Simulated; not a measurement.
# ⁸¹Br NMR of the central transition in H4BrN

Cell: a COD entry whose atoms were relaxed with PBE, the cell held.

```cif
data_H4BrN
_symmetry_space_group_name_H-M 'P4/nmm:1'
_symmetry_Int_Tables_number 129
_cell_length_a 5.8260
_cell_length_b 5.8260
_cell_length_c 4.1360
_cell_angle_alpha 90.000
_cell_angle_beta 90.000
_cell_angle_gamma 90.000
loop_
_atom_site_label
_atom_site_type_symbol
_atom_site_symmetry_multiplicity
_atom_site_Wyckoff_symbol
_atom_site_fract_x
_atom_site_fract_y
_atom_site_fract_z
H H 8 i 0.0000 0.1472 0.1440
Br Br 2 c 0.0000 0.5000 0.4251
N N 2 a 0.0000 0.0000 0.0000
```

One atom of each set is listed.

Computed with an electronic-structure code: DFT, PBE, plane waves and PAW, scalar-relativistic, 420 eV cutoff, Γ-centred 5×5×7 k-points, Fermi–Dirac smearing 0.02 eV.

⁸¹Br has I = 3/2 and Q = 257.9 mb (Pyykkö 2018); at 35.2 T its Larmor frequency is ν₀ = 406.2 MHz. Only the quadrupole interaction is simulated: positions count from each site's isotropic chemical shift, and shift anisotropy, dipolar and J coupling are left out.

Simulated pattern of one Br site (static powder, Gaussian broadening 7 kHz):

```
offset (kHz)  height
      -128.6       0
      -122.0      23
      -115.3     100
      -108.7      71
      -102.1      51
       -95.4      42
       -88.8      38
       -82.1      34
       -75.5      32
       -68.8      30
       -62.2      29
       -55.6      28
       -48.9      27
       -42.3      27
       -35.6      26
       -29.0      26
       -22.3      25
       -15.7      25
        -9.0      25
        -2.4      24
         4.2      20
        10.9      20
        17.5      21
        24.2      23
        30.8      24
        37.5      26
        44.1      30
        50.7      36
        57.4      50
        64.0      71
        70.7      16
        77.3       0
```

Question: Which |C_Q| and η does the pattern imply?

Answer: The pattern spans 183 kHz before broadening and its centre of gravity is at -35.2 kHz, which fixes P_Q; the places of the horns and steps fix η. That gives P_Q = 23.9 MHz, |C_Q| = 23.9 MHz and η = 0.00. The sign of C_Q can't be read from the pattern.

An axis of threefold or higher order runs through Br, so V_zz lies along it and η is zero.

The relaxation (4 steps) took 22 s of wall time (22 s of CPU time) and 0.42 GiB at its peak, on 1 thread of Arm Neoverse V1 (aarch64; 8 cores open to the job, memory cap 2.5 GiB, no GPU), a shared host with a load of 0.4 a core.
